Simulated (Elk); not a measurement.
# MgO: near-edge spectrum at the Mg K edge

```
CELL_PARAMETERS angstrom
0.00000 2.13515 2.13515
2.13515 0.00000 2.13515
2.13515 2.13515 0.00000
ATOMIC_POSITIONS crystal
Mg 0.00000 0.00000 0.00000
O 0.50000 0.50000 0.50000
```

Atom numbers follow the list: Mg1, O2.

The structure is an experimental refinement, used without relaxation. It was measured hot, at 1305 K.

Computed with DFT, PBE, all-electron APW+lo, Dirac cores, scalar-relativistic bands (Elk 11.2.3 with local patches).

Sampling and basis: a Γ-centred 10×10×10 k mesh, Fermi–Dirac smearing of 0.272 eV, R·Kmax = 8 on the mean sphere radius, lmax = 10, no spin polarisation; Elk's stock basis has no local orbital for empty d or f shells, so empty levels can lie too high; no run of a second program bears this one out, and levels, gaps and moments can depend on Elk's basis and start.

The Mg 1s shell is put among the bands by a local orbital, and Im ε is summed over dipole transitions between independent particles: no core hole and no many-body shifts, Lorentzian width 0.27 eV, then smoothed by a Gaussian of σ = 0.45 eV. The mean is that of the xx, yy and zz components. Energies count from the threshold (the core level to the lowest empty state), 1256 eV on the Kohn–Sham scale; measured edges lie higher. Heights depend on the basis. Peak positions grow less certain, by 1 to 2 eV, past some 12 eV over an onset, and fine ripples come from the finite k mesh.

Intensity scaled to 100 at the maximum of the mean:

| E − threshold (eV) | mean |
| --- | --- |
| -1.5 | 1 |
| -0.5 | 1 |
| 0.4 | 1 |
| 1.4 | 2 |
| 2.3 | 4 |
| 3.3 | 11 |
| 4.2 | 16 |
| 5.2 | 18 |
| 6.1 | 14 |
| 7.1 | 16 |
| 8.0 | 25 |
| 9.0 | 26 |
| 9.9 | 27 |
| 10.9 | 38 |
| 11.8 | 81 |
| 12.8 | 92 |
| 13.7 | 56 |
| 14.7 | 39 |
| 15.6 | 27 |
| 16.6 | 21 |
| 17.6 | 23 |

List the distinct peaks of the mean spectrum (prominence of 5 units or more within this range), on the full energy grid.

12.5 eV (100).

Run time: the Elk run behind this (2 atoms in its input) took 66 s of wall time on one thread (processor not recorded). The command was `OMP_NUM_THREADS=1 elk`.
